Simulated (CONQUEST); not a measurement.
The system is Al3Cu2.

```
CELL_PARAMETERS angstrom
4.09195 0.00000 0.00000
0.00000 4.99278 0.00000
0.00000 0.00000 7.08747
ATOMIC_POSITIONS crystal
Cu 0.00000 0.16049 0.33333
Cu 0.50000 0.16049 0.83333
Cu 0.00000 0.83951 0.66667
Cu 0.50000 0.83951 0.16667
Al 0.00000 0.65007 0.33333
Al 0.50000 0.65007 0.83333
Al 0.00000 0.34993 0.66667
Al 0.50000 0.34993 0.16667
Al 0.00000 0.00000 0.00000
Al 0.50000 0.00000 0.50000
```

The cell comes from a database or a generator and needn't be the stable form of this composition.

| Item | Value |
| --- | --- |
| Program | CONQUEST 1.3 |
| Task | single point |
| Functional | PBE |
| Potentials or basis | PseudoDojo NC PBE, DZP, grid cutoff 150 Ha |
| k mesh | 7 × 6 × 4 |
| Occupations | fermi-dirac, width 0.05 eV |
| Spin | no spin polarisation |

On this cell: pressure 5.9 GPa; largest force 0.197 eV/Å; band gap on the k mesh none (metal or under the smearing width).

The same run follows on a disturbed copy (atoms moved at random, drawn with an rms of 0.05 Å):

```xyz
10
Lattice="4.0920 0.0000 0.0000 0.0000 4.9928 0.0000 0.0000 0.0000 7.0875" Properties=species:S:1:pos:R:3 pbc="T T T"
Cu    2.0334    0.8372    5.9173
Cu    4.0794    0.8372    2.3735
Cu    2.0429    4.1992    1.1645
Cu    4.0888    4.1992    4.7082
Al    2.0170    3.2696    5.8825
Al    4.0629    3.2696    2.3388
Al    2.0141    1.7494    1.2128
Al    4.0600    1.7494    4.7565
Al    2.0291    4.9918    3.6080
Al    4.0751    4.9918    0.0642
```

Task: What does the disturbed cell give?

Result: The energy (extrapolated to zero smearing) moves by +5.6 meV/atom; pressure 6.0 GPa; largest force 0.593 eV/Å; band gap on the k mesh none (metal or under the smearing width).

Forces on the atoms (eV/Å):
```
Cu  -0.057  0.001  0.266
Cu  -0.057  0.001  0.266
Cu  -0.126 -0.139  0.239
Cu  -0.126 -0.139  0.239
Al   0.074 -0.224  0.158
Al   0.074 -0.224  0.158
Al   0.063  0.295 -0.078
Al   0.063  0.295 -0.078
Al   0.053  0.065 -0.587
Al   0.053  0.065 -0.587
```

Stress tensor (GPa, compression positive):
```
 6.66  0.00 -0.07
 0.00  6.12  0.43
-0.07  0.43  5.32
```

Caveats: the box holds several primitive cells, so bands are folded and the points are those of the box's own zone; the basis of atomic orbitals isn't converged, which shifts pressures, moduli and gaps.

Cost: of two timed runs behind this (PBE single point), the shorter needed 4.5 min of wall time and the longer 4.7 min, on one thread of AMD EPYC 9B14 (Zen 4). Launch command: `OMP_NUM_THREADS=1 Conquest`. The hosts were shared with other jobs, which can slow a run.
